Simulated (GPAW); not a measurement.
# GdAlO3 (Pm-3m) in GPAW: settings compared, part 2 of 2

GPAW 26.7.0. Earlier steps stand in the parts before.

### Step 4. Equation of state, TASK, collinear spin, ferromagnetic start

Input file run.py:

```python
from ase.eos import EquationOfState
from ase.io import Trajectory, read
from ase.units import GPa
from gpaw import GPAW, PW

atoms = read('GdAlO3.xyz')
atoms.set_initial_magnetic_moments([7.0, 0.0, 0.0, 0.0, 0.0])

traj = Trajectory('eos.traj', 'w')
volumes, energies = [], []
for x in [0.94, 0.96, 0.98, 1.0, 1.02, 1.04, 1.06]:
    a = atoms.copy()
    a.set_cell(atoms.cell * x**(1 / 3), scale_atoms=True)
    calc = GPAW(mode=PW(800),
                xc='MGGA_X_TASK+LDA_C_PW',
                kpts={'size': (5, 5, 5), 'gamma': True},
                occupations={'name': 'fermi-dirac', 'width': 0.05},
                nbands=38,
                convergence={'density': 1e-05, 'energy': 1e-05},
                maxiter=150,
                txt=f'eos-{x:.2f}.txt')
    a.calc = calc
    energies.append(a.get_potential_energy(force_consistent=True))
    volumes.append(a.get_volume())
    p = -a.get_stress()[:3].mean() / GPa
    calc.write(f'eos-{x:.2f}.gpw')
    traj.write(a)
    print(f'{x:.2f} {volumes[-1]:10.4f} A^3 {energies[-1]:14.6f} eV {p:9.3f} GPa', flush=True)

v0, e0, B = EquationOfState(volumes, energies, eos='birchmurnaghan').fit()
print(f'V0 = {v0:.4f} A^3, E0 = {e0:.6f} eV, B0 = {B / GPa:.2f} GPa')
```

Input file GdAlO3.xyz:

```xyz
5
Lattice="3.7353280000 0.0000000000 0.0000000000 0.0000000000 3.7353280000 0.0000000000 0.0000000000 0.0000000000 3.7353280000" Properties=species:S:1:pos:R:3 pbc="T T T"
Gd     0.0000000000      0.0000000000      0.0000000000
Al     1.8676640000      1.8676640000      1.8676640000
O      1.8676640000      1.8676640000      0.0000000000
O      1.8676640000      0.0000000000      1.8676640000
O      0.0000000000      1.8676640000      1.8676640000
```

Potentials or basis: GPAW PAW data sets (gpaw-data 1.2.1), pw.

Started as:

```
$ OMP_NUM_THREADS=1 python run.py
```

Standard output:

```text
__  _  _
 | _ |_)|_||  |
 |__||  | ||/\| - 26.7.0

Input parameters:
  mode=PW(ecut=800.0),
  convergence={'density': 1e-05, 'energy': 1e-05},
  kpts=MonkhorstPack(size=(5, 5, 5), gamma=True),
  maxiter=150,
  nbands=38,
  occupations=Occupations(name='fermi-dirac', width=0.05),
  xc=XC(name='MGGA_X_TASK+LDA_C_PW')

Diagonalizing LCAO Hamiltonian
Converting LCAO to pw mode
   .--------.
  /|        |
 * |        |
 |O|   Al   |
 | |  O     |
 | .--------.
 |/    O   /
 Gd-------*

Atoms  # Å, Bohr magnetons
|   | symbol |        x |        y |        z |    initial magnetic moments |
[... 270 lines left out ...]

Fermi level: 12.003
Eigenvalues  # (at kpt = [0.000, 0.000, 0.000])
| band index |      eig [eV] | occ [0-1] |      eig [eV] | occ [0-1] |
|------------|---------------|-----------|---------------|-----------|
|          0 |       -38.107 |     1.000 |       -33.216 |     1.000 |
|        ... |               |           |               |           |
|         12 |         5.280 |     1.000 |         7.627 |     1.000 |
|         13 |         5.542 |     1.000 |         8.938 |     1.000 |
|         14 |         5.690 |     1.000 |         8.938 |     1.000 |
|         15 |         5.690 |     1.000 |         8.938 |     1.000 |
|         16 |         5.690 |     1.000 |        13.821 |     0.000 |
|         17 |         8.157 |     1.000 |        13.943 |     0.000 |
|         18 |         8.157 |     1.000 |        13.943 |     0.000 |
|         19 |         8.157 |     1.000 |        13.943 |     0.000 |
|         20 |         8.928 |     1.000 |        14.124 |     0.000 |
|         21 |         8.928 |     1.000 |        14.124 |     0.000 |
|         22 |         8.928 |     1.000 |        14.124 |     0.000 |
|         23 |        13.457 |     0.000 |        14.498 |     0.000 |
|         24 |        13.457 |     0.000 |        14.498 |     0.000 |
|         25 |        15.421 |     0.000 |        16.725 |     0.000 |
|         26 |        15.421 |     0.000 |        16.725 |     0.000 |
|        ... |               |           |               |           |
|         37 |        32.679 |     0.000 |        36.956 |     0.000 |

Gap: 4.034 eV
Transition (v -> c):
  (s=0, k=9, n=22, [0.40, 0.40, 0.40]) -> (s=0, k=0, n=23, [0.00, 0.00, 0.00])
Direct/indirect transitions are different
Direct gap: 4.323 eV
Transition at: (s=0->1, k=9, n=22, [0.40, 0.40, 0.40])

Stress tensor  # eV/Ang^3
|         x |         y |         z |
|-----------|-----------|-----------|
| -0.130796 | -0.000000 |  0.000000 |
| -0.000000 | -0.130796 |  0.000000 |
|  0.000000 |  0.000000 | -0.130796 |

# Writing to eos-0.96.gpw (mode='')
```

stdout:

```text
0.94    48.9907 A^3      -8.923845 eV    26.904 GPa
0.96    50.0331 A^3      -9.080748 eV    20.956 GPa
0.98    51.0755 A^3      -9.201157 eV    15.599 GPa
1.00    52.1178 A^3      -9.288278 eV    10.742 GPa
1.02    53.1602 A^3      -9.345051 eV     6.338 GPa
1.04    54.2025 A^3      -9.374782 eV     2.346 GPa
1.06    55.2449 A^3      -9.379573 eV    -1.277 GPa
V0 = 54.9338 A^3, E0 = -9.380591 eV, B0 = 187.64 GPa
```

What came out:

```
Equilibrium volume : 10.99 Å³/atom (rough: see the caveat)
Bulk modulus       : 188 GPa (rough)
```

Energy against volume, from the lowest point:
```tsv
volume (Å³/atom)	energy (meV/atom)
9.798	91.15
10.007	59.77
10.215	35.68
10.424	18.26
10.632	6.90
10.841	0.96
11.049	0.00
```

Caveat: one-centre terms of the f shell are cut off; the PAW data sets were made with another functional, which shifts forces and pressure a little; spin-orbit coupling is left out, which moves the levels of the heavy elements; without U or exact exchange the f levels are misplaced, which can shift volumes.

### Step 5. Equation of state, mBEEF, collinear spin, ferromagnetic start

run.py, as its differences from that of step 4:

```diff
@@ -5,3 +5,3 @@
 
-atoms = read('GdAlO3.xyz')
+atoms = read('POSCAR')
 atoms.set_initial_magnetic_moments([7.0, 0.0, 0.0, 0.0, 0.0])
@@ -14,3 +14,3 @@
     calc = GPAW(mode=PW(800),
-                xc='MGGA_X_TASK+LDA_C_PW',
+                xc='mBEEF',
                 kpts={'size': (5, 5, 5), 'gamma': True},
```

Input file POSCAR:

```
GdAlO3
1.0
    3.7353280000      0.0000000000      0.0000000000
    0.0000000000      3.7353280000      0.0000000000
    0.0000000000      0.0000000000      3.7353280000
Gd Al O
1 1 3
Direct
    0.0000000000      0.0000000000      0.0000000000
    0.5000000000      0.5000000000      0.5000000000
    0.5000000000      0.5000000000      0.0000000000
    0.5000000000      0.0000000000      0.5000000000
    0.0000000000      0.5000000000      0.5000000000
```

Started as:

```
$ OMP_NUM_THREADS=1 python run.py
```

The run converged. Its results:

```
Equilibrium volume : 10.28 Å³/atom (rough: see the caveat)
Bulk modulus       : 220 GPa (rough)
```

Energy against volume, from the lowest point:
| volume (Å³/atom) | energy (meV/atom) |
| --- | --- |
| 9.798 | 16.42 |
| 10.007 | 4.77 |
| 10.215 | 0.00 |
| 10.424 | 1.15 |
| 10.632 | 7.64 |
| 10.841 | 18.89 |
| 11.049 | 34.48 |

Caveat: one-centre terms of the f shell are cut off; the PAW data sets were made with another functional, which shifts forces and pressure a little; spin-orbit coupling is left out, which moves the levels of the heavy elements; without U or exact exchange the f levels are misplaced, which can shift volumes. The state reached can hang on the start; a lower one may exist.
